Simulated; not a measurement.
A plane-wave DFT run (scalar-relativistic PAW potentials unless the input names others): input and command.

```yaml
crystal:
  lattice:
    - [-1.655654, 1.655654, 1.5728713]
    - [1.655654, -1.655654, 1.5728713]
    - [1.655654, 1.655654, -1.5728713]
  atoms:
    - { symbol: Ag, position: [0.0, 0.0, 0.0] }
basis:
  ecutwfc: 420
kpoints:
  mp_grid: { grid: [20, 20, 20] }
hamiltonian:
  xc: lda
  hubbard: { sites: [{ species: Ag, l: f, u_eff: 4.0 }] }
scf:
  occupations: { method: gaussian, width: 0.15 }
  max_iter: 75
output:
  forces: true
  eigenvalues: true
  stress: true
```

```bash
dft run input.yaml --threads 1 --pin off --max-ram 2560MiB --backend cpu --events-out ev --progress --plain --runs-dir out
```

**Question.** What is wrong with this input?

**Answer.** The program refuses it, because of a U on a shell that isn't there (hamiltonian.hubbard: not typed → {"sites": [{"species": "Ag", "l": "f", "u_eff": 4.0}]}). Without that key it is accepted.

Abridged log:
```
Error: inconsistent input (hamiltonian.hubbard.sites[].l, hamiltonian.hubbard.sites[].shell): the file of Ag doesn't list 4f, and it can't be added: PBE doesn't bind the shell 4f of the free atom, whose level lies at +1.09 eV. Type an atom or ion with it (hamiltonian.pseudopotentials.projection_atoms), take another file or name another shell
```